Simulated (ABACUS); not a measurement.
**CrB2 under changes of volume**

One of the cells (7.817 Å³/atom); the others are scaled copies at fixed shape and fractional positions:

```
CELL_PARAMETERS angstrom
2.97000 0.00000 0.00000
-1.48500 2.57210 0.00000
0.00000 0.00000 3.07000
ATOMIC_POSITIONS crystal
Cr 0.00000 0.00000 0.00000
B 0.66667 0.33333 0.50000
B 0.33333 0.66667 0.50000
```

- Program: ABACUS 3.10.1
- Functional: PBE
- Potentials or basis: PseudoDojo NC SR 0.4.1 PBE standard
- Cutoff: 1293 eV
- Density cutoff: 5170 eV
- Basis: plane waves
- k mesh: 10 × 10 × 9
- Occupations: fermi-dirac, width 0.05 eV
- Spin: collinear spin, ferromagnetic start
- Starting moments: [3.0, 0.0, 0.0] μB

| volume (Å³/atom) | energy over the lowest point (meV/atom) | pressure (GPa) | moment (μB per cell) |
| --- | --- | --- | --- |
| 7.348 | ? | ? | ? |
| 7.505 | 4.75 | 7.8 | 1.29 |
| 7.661 | 0.00 | 2.3 | 1.38 |
| 7.817 | 0.24 | -1.7 | 1.57 |
| 7.974 | 3.87 | -6.0 | 1.66 |
| 8.130 | 11.62 | -9.6 | 1.78 |
| 8.286 | 22.44 | -13.2 | 1.85 |

Question: What does the run at 7.348 Å³/atom give?

Answer: Energy over the lowest point 15.25 meV/atom; pressure 13.8 GPa; moment 1.18 μB per cell.

Worked out: A Birch-Murnaghan fit of order 3 (a polynomial in V^(-2/3)) to the other rows has its minimum at 7.74 Å³/atom with B0 = V·E''(V) = 216 GPa and B' = 4.3 at fixed shape and positions, which overstates the stiffness. It gives 14.37 meV/atom at 7.348 Å³/atom, against the run's 15.25, and -dE/dV = 12.6 GPa, against 13.8. A parabola through the other rows of the moment, of slope 1.05 μB per Å³/atom there, extrapolates to 1.12 μB, against the run's 1.18.

Energies are extrapolated to zero smearing.

Caveats: a cell with one magnetic atom can't hold antiferromagnetic order, which such compounds often take.

Time and hardware: 7 timed runs behind this (PBE equation of state; inputs of 3 atoms) took 18 to 24 s of wall time each (median 21 s), on 4 MPI ranks of AMD EPYC 9R45 (Zen 5). Launch command: `OMP_NUM_THREADS=1 mpirun -np 4 abacus > log`. The hosts were shared, so the times are rough.
